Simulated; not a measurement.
## ScPt: a fit and a missing row

ScPt, Pm-3m, a = 3.284 Å. The structure is a COD entry; whether it is the stable form wasn't checked. The program: r2SCAN, PAW, 500 eV, Γ-centred 14×14×14 mesh on 2 atoms, Gaussian smearing 0.10 eV; no spin polarisation. Symmetry fixes shape and atoms, so the cell is only scaled; pressure is positive in compression.

```tsv
V (Å³/atom)	P (GPa)
16.652	10.71
17.183	4.93
17.715	0.00
18.246	-4.18
18.778	?
```

Problem. Take V0 = 17.715 Å³/atom, fit the third-order Birch–Murnaghan form to the other rows, and predict the missing pressure.

Solution. With the Eulerian strain f = ½[(V0/V)^(2/3) − 1] and y = P/[3f(1 + 2f)^(5/2)], the form is the line y = B0 + 1.5 B0 (B0′ − 4) f. Rows (f, y): 0.02106, 152.9; 0.01027, 152.1; -0.00975, 150.1. Means f = 0.007193, y = 151.70; Σ(Δf)² = 0.0004888, ΣΔfΔy = 0.04498; the slope is their ratio. y = 151.0 + 92.02 f GPa, so B0 = 151.0 GPa and B0′ = 4 + 2 × (92.02)/(3 × 151.0) = 4.41. At V = 18.778, f = -0.01905, y = 149.25 and P = -7.74 GPa. The run gave -7.72 GPa, so the fit is 0.02 GPa too low, a small miss on the scale of the series. The form still works here, 33 % of the fitted range beyond its end.

Spin–orbit coupling is left out, which can shift energies with elements as heavy as these.

Wall times with 2 atoms in the input, where recorded: r2SCAN single point (4 runs), 6.7 to 9.4 s each; r2SCAN cell relaxation, 38 s. They ran on one thread of Arm Neoverse V2. This isn't a like-for-like benchmark. The hosts were shared with other jobs. The program was a development build.
